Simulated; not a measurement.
Charge transition levels of the Y on the Ga site in GaN, term by term

Theory: DFT PBE, scalar-relativistic, plane waves, PAW. Run with 420 eV cutoff, 4×4×4 k-mesh, Gaussian smearing of 0.01 eV, collinear spin in charge +1, -1 alone.

Host crystal, relaxed:

```cif
data_structure
_symmetry_space_group_name_H-M 'P 1'
_symmetry_Int_Tables_number 1
_cell_length_a 3.2163
_cell_length_b 3.2163
_cell_length_c 3.2163
_cell_angle_alpha 60.000
_cell_angle_beta 60.000
_cell_angle_gamma 60.000
_cell_volume 23.53
loop_
_atom_site_label
_atom_site_type_symbol
_atom_site_fract_x
_atom_site_fract_y
_atom_site_fract_z
_atom_site_occupancy
Ga1 Ga 0.00000 0.00000 0.00000 1
N1 N 0.75000 0.75000 0.75000 1
```

The Y on the Ga site was set at (0.000, 0.000, 0.000) of the host cell, in a supercell of 16 sites (188 Å³), relaxed at fixed cell in each charge q. The host's Kohn–Sham gap is 1.54 eV and its static dielectric constant 11.0 (mean). For each charge: the supercell's free energy over the neutral one with q electrons exchanged at the valence band top, F(q) − F(0) + qE_v; the image-charge term; and the term that aligns the potential far from the defect with the host's.

| q | F(q) − F(0) + qE_v (eV) | image charge (eV) | alignment (eV) |
| --- | --- | --- | --- |
| +1 | -0.625 | 0.330 | 0.647 |
| 0 | 0.000 | 0.000 | 0.000 |
| -1 | 3.936 | 0.330 | -0.813 |

Question: Add the terms and find the levels between neighbouring charges, ε(q/q′) = [A(q′) − A(q)]/(q − q′), with and without the two corrections.

Answer: A(q): 0.352 eV for +1, 0.000 eV for 0, 3.452 eV for -1.
| level | corrected (eV over E_v) | uncorrected (eV) |
| --- | --- | --- |
| (+1/0) | -0.35 | 0.63 |
| (0/-1) | 3.45 | 3.94 |

As a check, a point charge in a simple cubic cell of this volume has q²αe²/(2εL) = 0.324 q² eV (e² = 14.40 eV Å, α = 2.837, L = 5.73 Å); the shape of the real cell can change it somewhat. The term grows as q², so it pushes donor levels down and acceptor levels up. The program doubts the alignment for q = +1, -1, so levels beside it are uncertain by about that term.

Question: Which of these charges is lowest with the Fermi level at the valence band top, at mid-gap and at the conduction band bottom?

Answer: The line A(q) + qE_F that lies lowest gives the charge: 0 at E_F = 0.00 eV, 0 at E_F = 0.77 eV, 0 at E_F = 1.54 eV. (+1/0) and (0/-1) fall outside this Kohn–Sham gap, so the change of charge isn't reached within it; the real gap is usually wider and may hold a localised level, while a level that comes from a carrier in the host's bands only marks the band edge and moves with it. In charge +1, -1 the cell has partly filled levels, from a carrier spread over the host's bands, a defect level that the small cell broadens into a band, or a degenerate defect level that the symmetric start can't split, so the levels beside it are doubtful. In charge +1 the extra carrier may sit in the host's bands, sampled away from their edge; a term of -0.35 eV would put the level beside it at that edge (it also undoes corrections that don't apply to a spread carrier) and isn't included above. In charge -1 the extra carrier may sit in the host's bands, sampled away from their edge; a term of -1.91 eV would put the level beside it at that edge (it also undoes corrections that don't apply to a spread carrier) and isn't included above. Without the alignment that the program doubts, the level (+1/0) would lie at 0.30 eV, inside the gap, so these runs don't decide whether the defect changes charge there. Charges beyond those computed could lie lower near the band edges.

Question: The neutral defect forms at -0.10 eV with atoms taken from and returned to the elements. What are the formation energies at those three Fermi levels, and what share of sites would hold the defect at 1200 K with E_F at mid-gap, if the host still stood at that temperature?

Answer: E_f = E_f(0) + A(q) + qE_F = -0.10, -0.10, -0.10 eV. With E_f this low the dilute formula fails: it would go in as a solid solution, not as isolated defects, or these chemical potentials lie outside the host's range of stability. Both elements stand at their elemental potentials, a limit that the host or competing compounds often put out of reach. The small cell and the narrow Kohn–Sham gap leave errors of tenths of an eV or more.

This zinc-blende form isn't the usual stable structure of the compound.

Time and hardware: 7 of the runs behind this (inputs of 2 to 16 atoms) took 4 to 46 s of wall time each (median 20 s), on 1 to 4 threads of Arm Neoverse V1 (where recorded). Among them: PBE single point, 4.9 s on 4 threads; PBE relaxation (3 runs), 20 to 46 s each on 4 threads. Launch command of the longest: `dft run input.yaml --threads 4 --pin off --max-ram 8192MiB --backend cpu --events-out ev --progress --plain --runs-dir out`. Each time covers all that its run computed. Some machines were shared, and the program was a development build.
